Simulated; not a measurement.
SnS2 (P6_3mc) from a database structure: a field-response calculation (clamped ions) (r2SCAN). Cell and atoms come from a relaxation with r2SCAN+rVV10.

input.yaml:
```yaml
crystal:
  lattice:
    - [3.6608685911, 0.0, 0.0]
    - [-1.8304342955, 3.1704051998, 0.0]
    - [0.0, 0.0, 11.9399498698]
  atoms:
    - { symbol: Sn, position: [0.3333333333, 0.6666666667, 0.6250356554] }
    - { symbol: Sn, position: [0.6666666667, 0.3333333333, 0.1250356554] }
    - { symbol: S, position: [0.6666666667, 0.3333333333, 0.7476054865] }
    - { symbol: S, position: [0.3333333333, 0.6666666667, 0.2476054865] }
    - { symbol: S, position: [0.0, 0.0, 0.0023608579] }
    - { symbol: S, position: [0.0, 0.0, 0.5023608579] }
kpoints:
  mp_grid: { grid: [6, 6, 2] }
hamiltonian:
  xc: r2scan
scf:
  occupations: { method: fixed }
dielectric: {}
```

Command: `dft run input.yaml --threads 4 --pin off --max-ram 5529MiB --backend cpu --events-out ev --progress --plain --runs-dir out`. It took 2.2 min on 4 threads of Arm Neoverse V2, on a shared host; peak host memory 1.9 GiB.

Q: What will the output look like, and what does it show?

A: Output, abridged:
```
Functional definition: r2SCAN
Crystal: 6 atoms, lattice volume = 138.580 Å³
Basis set: ecut = 500 eV, 3547 PW (Γ)
Bands: 32, of which v1, the nominal top of the filled ones, is band 26 counted from 1 (25 counted from 0)
Symmetry: 12 space group operations
k-points: 26 of 72 (irreducible under 2 space group operations, time reversal used)
preconditioner: auto → Resta (q_TF=auto, 2.317 Å⁻¹)  ε∞=2.9  [insulator: Δε(μ)=1.593 eV  ℏωp=22.7 eV]
SCF 1 converged in 9 iterations: F = -15703.462707 eV  dr2 = 6.34e-11
SCF 1 converged in 4 iterations: F = -15703.359466 eV  dr2 = 5.45e-8
SCF converged after 9 iterations
Free energy (F): -15703.462707 eV
Fermi energy:    5.947195 eV
--- Per-component energies (eV) ---
  E_band       = -283.839943
  E_kinetic    = 800.040574
  E_local      = -3275.191531
  E_nonlocal   = 52.352272
  E_hartree    = 1729.617191
  E_xc         = -1111.406552
  E_vxc        = -580.513025
  E_paw        = -10770.892194
  E_vpaw       = -770.015355
  E_vtau       = 30.252736
  E_ewald      = -3129.014043
  E_core_change = 1.031573
--- Band table (eV; the first three rows and the last of 26) ---
  k-point 0: bands = […, 5.3165, 5.6105, 5.6105, 5.7260, 5.7260, 5.9472, 8.3604, 9.4200, 10.0979, 10.2431, …]
  k-point 1: bands = […, 5.2601, 5.2601, 5.6750, 5.6750, 5.6750, 5.6750, 8.9859, 8.9859, 10.1654, 10.1654, …]
  k-point 2: bands = […, 4.6488, 4.6884, 4.8318, 5.6802, 5.8655, 5.9254, 9.1390, 9.2729, 10.9662, 11.2280, …]
  k-point 25: bands = […, 3.5410, 3.5410, 4.8169, 4.8169, 5.5549, 5.5549, 8.6667, 8.6667, 12.0284, 12.0284, …]
--- Dielectric response (ions clamped): 3 representative field directions + reference, inside a basis on a mesh of 576 k-points ---
  ε∞ (high-frequency dielectric tensor):
        7.433549     0.000000     0.000000
        0.000000     7.433549     0.000000
        0.000000     0.000000     5.093954
  Born effective charges Z* (e; rows j = field, columns β = displacement):
    site 0:
         4.87104    0.00000    0.00000
         0.00000    4.87104    0.00000
         0.00000    0.00000    1.75763
    site 1:
         4.87104    0.00000    0.00000
         0.00000    4.87104    0.00000
         0.00000    0.00000    1.75763
    site 2:
        -2.44497    0.00000    0.00000
         0.00000   -2.44497    0.00000
         0.00000    0.00000   -0.86705
    site 3:
        -2.44497    0.00000    0.00000
         0.00000   -2.44497    0.00000
         0.00000    0.00000   -0.86705
    site 4:
        -2.42606    0.00000    0.00000
         0.00000   -2.42606    0.00000
         0.00000    0.00000   -0.89058
    site 5:
        -2.42606    0.00000    0.00000
         0.00000   -2.42606    0.00000
         0.00000    0.00000   -0.89058
  ε∞ is read to err by 4.1e-2, Z* by 2.2e-2 e
```
The trailing digits, and the zero of the energies, depend on the potentials and thresholds.

The rows of the band table are 0: (0, 0, 0) = Γ, 1: (0, 0, -1/2) = A, 2: (0, 1/6, 0), 25: (-1/2, 1/6, -1/2).

The clamped-ion dielectric constant comes out as 7.43 along x and y, 5.09 along z. Born charges, averaged over directions: Sn +3.83, S -1.92 e.

Spin-unpolarised throughout; all numbers are computed.

Spin-orbit coupling is left out.
